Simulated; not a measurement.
## KMnF3: what changed settings do

The reference input for the program (plane-wave DFT with PAW):

```yaml
crystal:
  lattice:
    - [4.182679, 0.0, 0.0]
    - [0.0, 4.182679, 0.0]
    - [0.0, 0.0, 4.182679]
  atoms:
    - { symbol: K, position: [0.5, 0.5, 0.5] }
    - { symbol: Mn, position: [0.0, 0.0, 0.0], spin: 4.0 }
    - { symbol: F, position: [0.5, 0.0, 0.0] }
    - { symbol: F, position: [0.0, 0.0, 0.5] }
    - { symbol: F, position: [0.0, 0.5, 0.0] }
basis:
  ecutwfc: 420
kpoints:
  mp_grid: { grid: [4, 4, 4] }
hamiltonian:
  xc: pbe
scf:
  occupations: { method: gaussian, width: 0.1 }
  lower_state_search: "off"
output:
  forces: true
  stress: true
  eigenvalues: true
  populations: true
magnetization:
  spin_polarized: true
```

Command:

```bash
dft run input.yaml --threads 1 --pin off --max-ram 1331MiB --backend cpu --events-out ev --progress --plain --runs-dir out
```

The run converges in 11 SCF iterations on 10 irreducible k-points: pressure 3.43 GPa, gap on the sampled k-points 1.24 eV, cell moment 5.00 μB.

These settings were drawn at random to show what each does; none of the numbers is a converged property of the crystal. Each trial's input is given as a difference from the reference's; energies are extrapolated to zero smearing where there is one, and pressure is positive in compression. Charged cells sit in a uniform background, and their pressures hang on that convention.

Question: Trial 1:

```diff
 crystal:
   atoms:
-    - { symbol: Mn, position: [0.0, 0.0, 0.0], spin: 4.0 }
+    - { symbol: Mn, position: [0.0, 0.0, 0.0], spin: 4.57 }
 basis:
-  ecutwfc: 420
+  ecutwfc: 60
 scf:
+  mixing: { beta: 0.41 }
+  initial_density: { chi_scale: 0, normalization: atom }
+  max_iter: 53
```

What happens?

Answer: The run converges in 16 SCF iterations on 10 irreducible k-points: energy 278 eV per atom above the reference, pressure -61.27 GPa (unreliable at so low a cutoff), no gap, cell moment 0.00 μB. It warns that the cutoff lies under the recommended one, 420 eV for these potentials; that the starting moments were lost.

Question: Trial 2:

```diff
 crystal:
   atoms:
-    - { symbol: Mn, position: [0.0, 0.0, 0.0], spin: 4.0 }
+    - { symbol: Mn, position: [0.0, 0.0, 0.0] }
-    - { symbol: F, position: [0.0, 0.5, 0.0] }
+    - { symbol: Xx, position: [0.0, 0.5, 0.0] }
 basis:
+  precision: f64
 kpoints:
-  mp_grid: { grid: [4, 4, 4] }
+  mp_grid: { grid: [2, 2, 2] }
 hamiltonian:
-  xc: pbe
+  xc: rpbe
 scf:
-  lower_state_search: "off"
+  max_iter: 51
 output:
-  populations: true
-magnetization:
-  spin_polarized: true
```

What does the program give?

Answer: The program refuses the input:

```text
Error: YAML parse error: error: line 11 column 17: `Xx` is not an element symbol (H … Og, case-exact)
```

Next try, with these keys changed back:

```diff
 crystal:
   atoms:
-    - { symbol: Mn, position: [0.0, 0.0, 0.0] }
+    - { symbol: Mn, position: [0.0, 0.0, 0.0], spin: 4.57 }
-    - { symbol: Xx, position: [0.0, 0.5, 0.0] }
+    - { symbol: F, position: [0.0, 0.5, 0.0] }
 scf:
+  lower_state_search: "off"
 output:
+  populations: true
+magnetization:
+  spin_polarized: true
```

The run converges in 13 SCF iterations on 4 irreducible k-points: pressure 7.47 GPa, gap on the sampled k-points 1.54 eV, cell moment 5.00 μB.

Question: Trial 3:

```diff
 crystal:
   atoms:
-    - { symbol: Mn, position: [0.0, 0.0, 0.0], spin: 4.0 }
+    - { symbol: Mn, position: [0.0, 0.0, 0.0], spin: 4.57 }
 basis:
-  ecutwfc: 420
+  ecutwfc: "16 Ry"
 hamiltonian:
-  xc: pbe
+  xc: lda
+  hubbard: { sites: [{ species: Mn, l: d, u_eff: 1.3 }] }
 scf:
-  occupations: { method: gaussian, width: 0.1 }
+  occupations: { method: fermi_dirac, width: "100 K" }
+  max_iter: 30
+  convergence: { dr2_threshold: "1e-11 eV" }
```

How does this run end?

Answer: The run converges in 13 SCF iterations on 10 irreducible k-points: pressure -12.62 GPa (unreliable at so low a cutoff), gap on the sampled k-points 1.64 eV, cell moment 5.00 μB. It warns that the cutoff lies under the recommended one, 420 eV for these potentials. Under a U the state reached may not be the lowest.

Question: Trial 4:

```diff
 crystal:
   atoms:
-    - { symbol: Mn, position: [0.0, 0.0, 0.0], spin: 4.0 }
+    - { symbol: Mn, position: [0.0, 0.0, 0.0], spin: 4.57 }
 basis:
-  ecutwfc: 420
+  ecutwfc: 190
 kpoints:
-  mp_grid: { grid: [4, 4, 4] }
+  mp_grid: { kspacing: 1.4 }
+  band_path: { path: [[0, 0, 0], [0.5, 0, 0], [0.5, 0.5, 0.5]], npoints: 4 }
 scf:
+  mixing: { algorithm: anderson, ndim: 2 }
+  max_iter: 88
```

How does this run end?

Answer: The run converges in 22 SCF iterations on 4 irreducible k-points: energy 11.33 eV per atom above the reference, pressure 4.13 GPa (unreliable at so low a cutoff), no gap, cell moment 4.45 μB. It warns that the cutoff lies under the recommended one, 420 eV for these potentials; that the state wasn't tested for a lower one.

Question: Trial 5:

```diff
 crystal:
   atoms:
-    - { symbol: Mn, position: [0.0, 0.0, 0.0], spin: 4.0 }
+    - { symbol: Mn, position: [0.0, 0.0, 0.0] }
 hamiltonian:
-  xc: pbe
+  xc: lda
 scf:
-  occupations: { method: gaussian, width: 0.1 }
-  lower_state_search: "off"
+  occupations: { method: cold, width: "0.02 Ry" }
+  max_iter: 30
+  convergence: { dr2_threshold: "1e-5 eV" }
 output:
-  populations: true
+accuracy: low
-magnetization:
-  spin_polarized: true
```

What happens?

Answer: The run converges in 7 SCF iterations on 10 irreducible k-points: pressure -15.04 GPa, no gap. It warns that the SCF threshold is loose for the forces; that the SCF threshold is loose for the stress.

Question: Trial 6:

```diff
 crystal:
   atoms:
-    - { symbol: Mn, position: [0.0, 0.0, 0.0], spin: 4.0 }
+    - { symbol: Mn, position: [0.0, 0.0, 0.0] }
+  symmetry: { tolerance: 0.01 }
+total_charge: -2
 basis:
-  ecutwfc: 420
+  ecutwfc: "10 Ha"
 kpoints:
-  mp_grid: { grid: [4, 4, 4] }
+  mp_grid: { grid: [1, 1, 1], shift: [0.52, 0.23, 0.86] }
 hamiltonian:
-  xc: pbe
+  xc: pbesol
 scf:
-  lower_state_search: "off"
+  mixing: { algorithm: anderson, beta: 0.88, ndim: 20 }
+  initial_density: { chi_scale: 0, normalization: atom }
+  eigensolver: { mixed_precision: false }
+  max_iter: 30
+  convergence: { dr2_threshold: "1e-6 eV" }
 output:
-  populations: true
-magnetization:
-  spin_polarized: true
```

What happens?

Answer: It warns that the cutoff lies under the recommended one, 420 eV for these potentials; that the SCF threshold is loose for the forces; that the SCF threshold is loose for the stress. The run stops unconverged after 30 SCF iterations:

```text
Error: did not converge after 30 iterations: dr2 = 3.56e-3 (threshold 1.00e-6), under the density mixer `anderson`; raise `scf.max_iter`, which need not help a stalled SCF, or adjust the mixing (`scf.mixing`) or, under a smearing, its width (`scf.occupations.width`, in either direction: another width is another result) …
```

Next try, with these keys changed back:

```diff
 scf:
-  max_iter: 30
-  convergence: { dr2_threshold: "1e-6 eV" }
+  max_iter: 75
```

The run converges in 48 SCF iterations on 1 irreducible k-point: pressure -8.43 GPa (with the neutralising background of the charged cell), no gap. It warns that the cutoff lies under the recommended one, 420 eV for these potentials.

Question: Trial 7:

```diff
 crystal:
   atoms:
-    - { symbol: Mn, position: [0.0, 0.0, 0.0], spin: 4.0 }
+    - { symbol: Mn, position: [0.0, 0.0, 0.0], spin: 4.57 }
+  symmetry: { time_reversal: false }
 kpoints:
-  mp_grid: { grid: [4, 4, 4] }
+  mp_grid: { kspacing: 1.2 }
 hamiltonian:
-  xc: pbe
+  xc: lda
 scf:
+  convergence: { dr2_threshold: "1e-2 eV" }
```

How does this run end?

Answer: The program refuses the input:

```text
Error: inconsistent input (crystal.symmetry.time_reversal, crystal.symmetry.detect): time_reversal: false is refused where crystal.symmetry.detect is not typed false — with detection left on, false cannot take time reversal from the run: detection, or the section that takes its place, decides whether it is kept …
```

Next try, with these keys changed back:

```diff
 crystal:
-  symmetry: { time_reversal: false }
```

The run converges in 7 SCF iterations on 4 irreducible k-points: pressure -3.95 GPa, gap on the sampled k-points 0.84 eV, cell moment 5.00 μB. It warns that the SCF threshold is loose for the forces; that the state wasn't tested for a lower one; that the SCF threshold is loose for the stress.

Question: Trial 8:

```diff
 crystal:
   atoms:
-    - { symbol: Mn, position: [0.0, 0.0, 0.0], spin: 4.0 }
+    - { symbol: Mn, position: [0.0, 0.0, 0.0], spin: 4.57 }
 kpoints:
-  mp_grid: { grid: [4, 4, 4] }
+  mp_grid: { grid: [1, 1, 5] }
 hamiltonian:
-  xc: pbe
+  xc: blyp
 scf:
-  occupations: { method: gaussian, width: 0.1 }
+  occupations: { method: tetrahedron_uncorrected }
+  eigensolver: { kind: davidson, full_accuracy: true }
+  max_iter: 8
+  convergence: { dr2_threshold: "1e-22 eV" }
```

What happens?

Answer: It warns that the mesh lowers the symmetry. The run stops unconverged after 8 SCF iterations:

```text
Error: did not converge after 8 iterations: dr2 = 3.07e-3 (threshold 1.00e-22), under the density mixer `msr1`, which `scf.mixing.algorithm: auto` chose by the deck's other keys (type `scf.mixing.algorithm: msr1` to keep it); raise `scf.max_iter`, which need not help a stalled SCF …
```

Next try, with these keys changed back:

```diff
 scf:
-  max_iter: 8
-  convergence: { dr2_threshold: "1e-22 eV" }
+  max_iter: 93
```

The run converges in 14 SCF iterations on 3 irreducible k-points: pressure 7.67 GPa, gap on the sampled k-points 2.42 eV, cell moment 5.00 μB. It warns that the printed bands weren't solved further after the SCF; that the mesh lowers the symmetry.

Timing: 11 of the runs behind this (inputs of 5 atoms; 2 unconverged or failed) lasted 4 to 13 s of wall time each (median 4.9 s), on one thread (processor not recorded). Of these: PBE single point (3 runs), 4 to 9.5 s each; PBEsol single point, 4.7 s; LDA single point (2 runs), 4.8 to 4.9 s each; LDA+U single point, 7.4 s; RPBE single point, 8.3 s; BLYP single point, 13 s. Each time covers all that its run computed. The program was a development build.
